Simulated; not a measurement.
LiMoO2: computed DOS

```cif
data_structure
_symmetry_space_group_name_H-M 'R-3m:H'
_symmetry_Int_Tables_number 166
_cell_length_a 2.7693
_cell_length_b 2.7693
_cell_length_c 16.0495
_cell_angle_alpha 90.000
_cell_angle_beta 90.000
_cell_angle_gamma 120.000
_cell_volume 106.59
loop_
_atom_site_label
_atom_site_type_symbol
_atom_site_symmetry_multiplicity
_atom_site_Wyckoff_symbol
_atom_site_fract_x
_atom_site_fract_y
_atom_site_fract_z
_atom_site_occupancy
Li1 Li 3 b 0.66667 0.33333 0.83333 1
Mo1 Mo 3 a 0.00000 0.00000 0.00000 1
O1 O 6 c 0.33333 0.66667 0.91306 1
```

The runs use the primitive cell with vectors (1.385, 0.799, 5.350), (-1.385, 0.799, 5.350), (0.000, -1.599, 5.350) Å, to which the k mesh refers.

The cell is the one relaxed in the Materials Project (mp-19338), not relaxed further here; entries there can be hypothetical.

Spin polarisation is left out, and whether a magnetic state lies lower isn't shown here.

All numbers below come from DFT, r2SCAN, all-electron LAPW, scalar-relativistic.

Sampling and basis: a Γ-centred 15×15×15 k mesh, Fermi–Dirac smearing of 0.05 eV, basis error target 1 meV/atom, no spin polarisation.

Question: Which of the resolved shells contributes most within 0.3 eV of the Fermi level?

Answer: Mo 4d, with 77 % of all states there; O 2p follows with 20 %.

Question: Where is the centre of the filled Mo 4d states between -14 eV and the top of the filled states?

Answer: -4.05 eV from the Fermi level.

Question: Tabulate the density of states.

Answer: States per eV and cell, averaged over 0.6 eV, from -5.8 to 3.6 eV, with energies (bin centres) from the Fermi level; empty bins are left out. The partial columns, the largest 5 alone, are projections on Löwdin-orthogonalised atomic shells (those that the program's projection atoms carry: the occupied ones and, for some elements, an empty d or f shell; other empty shells have no column), summed over atoms of an element. Weights on diffuse s and p shells depend on that basis and aren't pure angular character.
```csv
E (eV),total,O 2p,Mo 4d,O 2s,Mo 5s,Li 2s
-5.6,2.92,2.18,0.59,0.05,0.04,0.01
-5.0,3.12,2.46,0.56,0.03,0.01,0.01
-4.4,2.78,2.43,0.26,0.02,0.01,0.01
-3.8,1.63,1.46,0.13,0.00,0.00,0.00
-3.2,0.35,0.28,0.06,0.00,0.00,0.00
-2.6,0.65,0.23,0.40,0.00,0.00,0.00
-2.0,0.93,0.33,0.59,0.00,0.00,0.01
-1.4,1.33,0.44,0.85,0.00,0.00,0.02
-0.8,1.08,0.30,0.75,0.00,0.00,0.01
-0.2,0.99,0.21,0.75,0.00,0.01,0.01
0.4,0.97,0.18,0.76,0.00,0.01,0.01
1.0,0.76,0.11,0.62,0.00,0.01,0.01
1.6,0.71,0.08,0.60,0.00,0.01,0.01
2.2,1.00,0.12,0.85,0.00,0.02,0.01
2.8,2.15,0.35,1.69,0.05,0.02,0.02
3.4,2.45,0.58,1.68,0.12,0.00,0.02
```

The run behind this (4 atoms in its input) took 3.3 min on one thread of Arm Neoverse V2. The command was `dft run input.yaml --threads 1 --pin off --max-ram 4096MiB --backend cpu --events-out ev --progress --plain --runs-dir out`. The host was shared with other jobs. The program was a development build.
